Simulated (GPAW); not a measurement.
Runs of GPAW 26.7.0 on SnSe. The structure is cubic, space group Fm-3m (No. 225). Conventional cell: a = 6.020 Å, b = 6.020 Å, c = 6.020 Å, α = 90.00°, β = 90.00°, γ = 90.00°. Sn (site symmetry m-3m) is surrounded by 6 Se at 3.01 Å. Around Se (site symmetry m-3m) lie 6 Sn at 3.01 Å. Measurements of this composition are mostly on another form, of space group No. 62.

```csv
task,level,potentials or basis,cell,k mesh,cutoff (eV),smearing,valence bands,conduction bands,response ecut,maxiter,response k mesh,mesh quality,gap on the mesh (eV),pressure (GPa)
single point,PBEsol,"PAW data sets generated in the run's folder for this functional, pw",as given,8 × 8 × 8,600,fermi-dirac 0.05 eV,-,-,-,150,-,not flagged,0.66,(a)
single point,TB-mBJ,"GPAW PAW data sets for LDA (gpaw-data 1.2.1), pw",as given,8 × 8 × 8,600,fermi-dirac 0.05 eV,-,-,-,150,-,not flagged,0.27,-
single point,PBEsol,"PAW data sets generated in the run's folder for this functional, pw","atoms moved at random, drawn with an rms of 0.05 Å",8 × 8 × 8,600,fermi-dirac 0.05 eV,-,-,-,150,-,not flagged,0.65,-2.0
single point,LDA,"the program's PAW data sets (release 1.2.1) made for this functional, pw",as given,6 × 6 × 6,450,fermi-dirac 0.05 eV,-,-,-,120,-,not flagged,(b),-4.8
```

Alike in all rows: no spin polarisation.

Task: Fill in the values left out.

Result: (a) -2.1; (b) 0.61.

Caveats: spin-orbit coupling is left out, which moves the levels of the heavy elements; a model potential gives levels but no total energy (some runs); the PAW data sets were made with another functional, which shifts forces and pressure a little (some runs); the cutoff is short for stress and forces, so pressures can be off by a GPa or more (some runs).

A k mesh can miss the band edges, and the runs leave out spin-orbit coupling on Se, Sn.

Wall time of the runs with 2 atoms in the input: LDA single point, 6.3 s; TB-mBJ single point, 52 s; PBEsol single point (2 runs), 17 s to 1.9 min each. They ran on one thread of Arm Neoverse V2. The times give a sense of scale, and aren't a controlled comparison. The hosts were shared with other jobs.
